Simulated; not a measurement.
# K2Sb4S7: a run for the field gradients

```yaml
crystal:
  lattice:
    - [5.065, -3.975, 0.0]
    - [5.065, 3.975, 0.0]
    - [-1.5672064538, 0.0, 17.5602039832]
  atoms:
    - { symbol: K, position: [0.5453939575, 0.7827242944, 0.2050830558] }
    - { symbol: K, position: [0.2172757056, 0.4546060425, 0.2949169442] }
    - { symbol: K, position: [0.4546060425, 0.2172757056, 0.7949169442] }
    - { symbol: K, position: [0.7827242944, 0.5453939575, 0.7050830558] }
    - { symbol: Sb, position: [0.8806724175, 0.1322148161, 0.1181216837] }
    - { symbol: Sb, position: [0.8677851839, 0.1193275825, 0.3818783163] }
    - { symbol: Sb, position: [0.1193275825, 0.8677851839, 0.8818783163] }
    - { symbol: Sb, position: [0.1322148161, 0.8806724175, 0.6181216837] }
    - { symbol: Sb, position: [0.6419897434, 0.7005187994, 0.4687155428] }
    - { symbol: Sb, position: [0.2994812006, 0.3580102566, 0.0312844572] }
    - { symbol: Sb, position: [0.3580102566, 0.2994812006, 0.5312844572] }
    - { symbol: Sb, position: [0.7005187994, 0.6419897434, 0.9687155428] }
    - { symbol: S, position: [0.5070516329, 0.2606842209, 0.156150638] }
    - { symbol: S, position: [0.7393157791, 0.4929483671, 0.343849362] }
    - { symbol: S, position: [0.4929483671, 0.7393157791, 0.843849362] }
    - { symbol: S, position: [0.2606842209, 0.5070516329, 0.656150638] }
    - { symbol: S, position: [0.0086745575, 0.9913254425, 0.25] }
    - { symbol: S, position: [0.9913254425, 0.0086745575, 0.75] }
    - { symbol: S, position: [0.3187114167, 0.7343215252, 0.0389080328] }
    - { symbol: S, position: [0.2656784748, 0.6812885833, 0.4610919672] }
    - { symbol: S, position: [0.6812885833, 0.2656784748, 0.9610919672] }
    - { symbol: S, position: [0.7343215252, 0.3187114167, 0.5389080328] }
    - { symbol: S, position: [0.9721171008, 0.4826311062, 0.1276680175] }
    - { symbol: S, position: [0.5173688938, 0.0278828992, 0.3723319825] }
    - { symbol: S, position: [0.0278828992, 0.5173688938, 0.8723319825] }
    - { symbol: S, position: [0.4826311062, 0.9721171008, 0.6276680175] }
kpoints:
  mp_grid: { grid: [5, 5, 2] }
scf:
  occupations: { method: fermi_dirac, width: 0.02 }
  max_iter: 80
hamiltonian:
  xc: pbe
  pseudopotentials: { kind: paw }
output:
  forces: true
  stress: true
  populations: true
  efg:
    quadrupole_moments_barn: { K: 0.0603, Sb: -0.543, S: -0.0694 }
    contact_densities: true
basis:
  ecutwfc: "30 meV"
```

```sh
dft run input.yaml --threads 4 --pin off --max-ram 8192MiB --backend cpu --events-out ev --progress --plain --runs-dir out
```

(1) Does this calculation finish, and if not, why?

Results:

(1) The input was rejected before any iteration. The input holds a cutoff in the wrong unit. The program says:

```
Error: inconsistent input (basis.ecutwfc, kpoints): the smallest per-k basis holds n_pw = 0 plane waves (k-point 1, counted from 0 among those solved) but the deck needs at least 121 band(s) per channel, and no run solves more bands than the smallest per-k basis has plane waves; raise basis.ecutwfc until the smallest per-k basis, which caps the automatic band count, holds at least 121 plane waves
```

Against a sound input the change was `basis.ecutwfc`: not typed → 30 meV; `scf.max_iter`: not typed → 80.

With the sound settings the run converges and gives V_zz (10²¹ V/m²) K 1.67 (η 0.43), Sb5 -21.8 (η 0.46), Sb9 -21.5 (η 0.15), S13 -13.12 (η 0.64), S17 13.69 (η 0.66), S19 11.23 (η 0.67), among others; a site carries the number of its first atom in the input. These hold for the positions as typed, which a relaxation reached. Without spin–orbit coupling (the program notes it for Sb) the gradients can shift by some per cent, and by up to a factor of two, as the program warns. With these PAW files V_zz is typically within 2 to 3 % of all-electron values, but misses above 10 % occur on Sb.
